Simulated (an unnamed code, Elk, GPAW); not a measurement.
**One calculation of ZnSe, 4 ways**

```
Se Zn
1.0
     0.00000    2.83380    2.83380
     2.83380    0.00000    2.83380
     2.83380    2.83380    0.00000
Se Zn
1 1
Direct
  0.75000 0.75000 0.75000
  0.00000 0.00000 0.00000
```

Alike in all runs: task band structure; functional LDA; k mesh 8 × 8 × 8; occupations fermi-dirac, width 0.05 eV; no spin polarisation; no spin-orbit coupling. LDA stands for any of its common fits. Pressure is positive in compression and, in plane waves, holds the error of the finite cutoff, which the unnamed code's Pulay term estimates and takes out. Gaps are the smaller of the mesh's and the band path's.

```json
{"program and potentials": "GPAW, the program's PAW data sets (release 1.2.1) made for this functional", "plane-wave cutoff (eV)": "600", "notes": "-", "band gap (eV)": "1.04", "pressure (GPa)": "-3.63"}
{"program and potentials": "unnamed code, JTH PAW LDA", "plane-wave cutoff (eV)": "960", "notes": "-", "band gap (eV)": "1.03", "pressure (GPa)": "-3.40"}
{"program and potentials": "Elk, all-electron APW+lo", "plane-wave cutoff (eV)": "-", "notes": "-", "band gap (eV)": "1.03", "pressure (GPa)": "-"}
{"program and potentials": "unnamed code, all-electron LAPW, scalar-relativistic", "plane-wave cutoff (eV)": "-", "notes": "-", "band gap (eV)": "1.03", "pressure (GPa)": "-3.37"}
```

The band gap spans 1.03 (Elk, all-electron APW+lo) to 1.04 eV (GPAW, the program's PAW data sets (release 1.2.1) made for this functional), with all-electron results at 1.03. The pressure spans -3.63 (GPAW, the program's PAW data sets (release 1.2.1) made for this functional) to -3.37 GPa (unnamed code, all-electron LAPW, scalar-relativistic), with all-electron results at -3.37. Spin-orbit coupling, left out here, moves the band edges of heavy atoms.

The functional is the same throughout but for its coding, so the spread measures potentials, basis and numerics; runs on potential files found faulty are left out.

The four gaps agree almost exactly, so the value near 1.03 eV belongs to LDA at this geometry and not to any potential or basis. It is far below the measured gap of ZnSe, which is well over twice as large. The main cause is that Kohn-Sham gaps from a local functional lack the derivative discontinuity. LDA also places the Zn 3d shell too high, which strengthens its repulsion with the Se 4p states and pushes the valence band maximum up.

The negative pressures show that the cell is stretched relative to the LDA equilibrium, as expected from the functional's overbinding. Relaxing it would shorten the Zn–Se bonds and probably widen the direct gap somewhat, but not enough to reach experiment. Pressure separates the runs more clearly than the gap does: the JTH data set stays close to the all-electron value, while GPAW gives a somewhat larger tension, perhaps from its data set or residual basis error. Close agreement between codes thus supports the numerics, not the accuracy of LDA for the optical gap.

Wall time of the runs with 2 atoms in the input: LDA band structure in the unnamed code (2 runs), 6.5 to 28 s each on 1 to 2 threads. The times give a sense of scale. The hosts were shared, so the times are rough. The unnamed code was a development build.
